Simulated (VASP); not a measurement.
# Transport in the constant relaxation-time approximation for 6 compounds in the zincblende structure

PBE, Boltzmann transport, constant relaxation time, VASP 6.6.1. Variation: range of temperatures, another relaxation time. Cutoff, mesh and other numerical settings are chosen for each system.

| System | k mesh | TRANSPORT_RELAXATION_TIME | Electron mobility at 300 K (cm²/(V s)) | Hole mobility at 300 K (cm²/(V s)) | Electrons less holes for that mobility (10^18 cm⁻³) | Holes less electrons for that mobility (10^18 cm⁻³) |
|---|---|---|---|---|---|---|
| BAs | 7 × 7 × 7 | 2e-14 | 135 | 129 | 10.00 | 10.00 |
| AlAs | 6 × 6 × 6 | 5e-15 | 30 | 19 | 10.00 | 10.00 |
| GaAs | 6 × 6 × 6 | 1e-13 | 3524 | 546 | 1.00 | 1.00 |
| ZnSe | 6 × 6 × 6 | 1e-13 | 2062 | 282 | 1.00 | 1.00 |
| BeTe | 6 × 6 × 6 | 5e-15 | ? | ? | ? | ? |
| CdTe | 5 × 5 × 5 | 1e-13 | 1856 | 360 | 10.00 | 10.00 |

What does the same calculation give for BeTe?

## Answer

Electron mobility at 300 K (cm²/(V s)): 28; Hole mobility at 300 K (cm²/(V s)): 25; Electrons less holes for that mobility (10^18 cm⁻³): 1.00; Holes less electrons for that mobility (10^18 cm⁻³): 1.00.

Limits: Conductivity, mobility and heat conductivity scale with the typed relaxation time, here the same at all temperatures, so the change of scattering with temperature is missing; convergence in the dense mesh isn't shown: a finer one can change the values by tens of percent, and electrons in a sharp valley severalfold; spin-orbit coupling is left out, which matters most with heavy elements.

## Input for GaAs

INCAR:
```
ALGO = Normal
EDIFF = 1E-8
EFERMI = MIDGAP
ELPH_FERMI_NEDOS = 2001
ELPH_ISMEAR = -24
ELPH_MODE = TRANSPORT
ELPH_SCATTERING_APPROX = CRTA
ELPH_SELFEN_CARRIER_DEN = -1e20 -1e19 -1e18 -1e17 1e17 1e18 1e19 1e20
ELPH_SELFEN_TEMPS_RANGE = 100 900 9
ENCUT = 380
GGA = PE
ISMEAR = 0
KPAR = 4
LASPH = True
LCHARG = False
LREAL = False
LWAVE = False
NELM = 100
PREC = Accurate
SIGMA = 0.01
TRANSPORT_NEDOS = 2001
TRANSPORT_RELAXATION_TIME = 1E-13
```

KPOINTS:
```
k-points
0
Gamma
  6 6 6
```

KPOINTS_ELPH:
```
Automatic mesh
0
Gamma
  33 33 33
  0 0 0
```

POSCAR:
```
GaAs
1.0
    0.0000000000      2.8268500000      2.8268500000
    2.8268500000      0.0000000000      2.8268500000
    2.8268500000      2.8268500000      0.0000000000
As Ga
1 1
Direct
    0.7500000000      0.7500000000      0.7500000000
    0.0000000000      0.0000000000      0.0000000000
```

Commands:
```
cat potpaw_PBE.64/As/POTCAR potpaw_PBE.64/Ga_d/POTCAR > POTCAR
mpirun -np 4 vasp_std > vasp.out
```

Timing: 6 timed runs behind this (inputs of 2 atoms) took 60 s to 2.6 min of wall time each (median 97 s), on 4 MPI ranks of various AMD EPYC and Intel Xeon processors. The hosts were shared, so the times are rough.
